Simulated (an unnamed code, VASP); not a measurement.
# One calculation of HfS, two programs

```xyz
2
Lattice="3.4297 0.0000 0.0000 -1.7149 2.9702 0.0000 0.0000 0.0000 3.4744" Properties=species:S:1:pos:R:3 pbc="T T T"
Hf    0.0000    0.0000    0.0000
S     1.7149    0.9901    1.7372
```

Change from the starting cell: volume scaled by 1.04.

Alike in both runs: task single point; functional PBE; k mesh 9 × 9 × 8; occupations fermi-dirac, width 0.05 eV; no spin polarisation.

|  | VASP | unnamed code |
| --- | --- | --- |
| version | VASP 6.6.1 | unnamed code |
| potentials or method | VASP PAW PBE potentials, release 64 (Hf_pv, S) | unnamed-code PAW |
| plane-wave cutoff (eV) | 520 | 420 |
| valence electrons in the cell | 16 | 32 |

The unnamed code gave:

```
gap on the k mesh at the Fermi level (eV)       : none
pressure (GPa)                                  : -3.5
largest component of the traceless stress (GPa) : 0.02
```

**Question.** Estimate VASP's values.

**Answer.** gap on the k mesh at the Fermi level (eV): none; pressure (GPa): -4.3; largest component of the traceless stress (GPa): 0.11.

A gap of «none» marks a metal or a gap that the smearing closes. The functional is the same, so the differences come from potentials, cutoffs and numerics. The two sets of potentials don't hold the same shells in valence.

Spin-orbit coupling is left out, which matters for the levels of Hf.

Run times:

|  | VASP | unnamed code |
| --- | --- | --- |
| wall time | not given | 2.2 s |
| run on | 1 core | 2 threads |
| processor | AMD EPYC 9R45 (Zen 5) | AMD EPYC 7B13 (Zen 3) |
| launch command | `mpirun -np 1 vasp_std > vasp.out` | `dft run input.yaml --threads 2 --pin off --max-ram 5120MiB --backend cpu --events-out ev --progress --plain --runs-dir out` |

Each run was timed once on a shared host, so it is rough. A time includes anything else that the run computed. The unnamed code was a development build.
